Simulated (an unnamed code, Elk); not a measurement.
Y: Kohn–Sham core eigenvalues

```xyz
1
Lattice="0.0000 2.4850 2.4850 2.4850 0.0000 2.4850 2.4850 2.4850 0.0000" Properties=species:S:1:pos:R:3 pbc="T T T"
Y     0.0000    0.0000    0.0000
```

The cell is COD entry 1534898, as deposited and not checked against the literature; nothing was relaxed.

Computed with DFT, PBE, all-electron APW+lo, Dirac cores, scalar-relativistic bands (Elk 11.2.3 with local patches).

Sampling and basis: a Γ-centred 11×11×11 k mesh, Fermi–Dirac smearing of 0.0272 eV, R·Kmax = 8 on the mean sphere radius, lmax = 10, no spin polarisation; the unnamed code's LAPW agrees with Elk's plain run of this crystal in finding no gap (where the two part, Elk's levels and gaps are left out).

Levels are Kohn–Sham eigenvalues in eV below the Fermi level. Cores are solved by the Dirac equation on point nuclei, without Breit or QED terms; the bands are scalar-relativistic. These are initial-state values: measured binding energies are usually larger (except deep s levels of the heaviest atoms), while splittings and shifts carry over better.

Y (sphere radius 2.60 bohr, 36.84 e inside): 1s 16854.9, 2s 2304.5, 2p1/2 2103.1, 2p3/2 2026.4, 3s 363.14, 3p1/2 289.06, 3p3/2 277.07, 3d3/2 146.75, 3d5/2 144.61

Task: What are the spin–orbit splittings of the core shells of Y?

Result: 2p 76.7 eV, 3p 12.0 eV, 3d 2.1 eV.

Shifts from these values (positive: deeper below the Fermi level) under changes of the run:

```
               change  Y 1s (eV)  Y 3d5/2 (eV)
volume scaled by 1.03      +0.10         +0.10
       functional LDA          ?         +0.11
volume scaled by 0.97      -0.10         -0.10
    functional PBEsol          ?         -0.04
```

Task: Give the missing entry: row "functional PBEsol", column "Y 1s (eV)".

Result: -11.44.

Task: What belongs in the row "functional LDA", column "Y 1s (eV)"?

Result: -25.35.

Wall times: unnamed code, 5 s, on one thread of Arm Neoverse V1 or Intel Xeon Platinum 8488C (Sapphire Rapids), where recorded. Some hosts were shared, so the times are rough. The unnamed code was a development build.
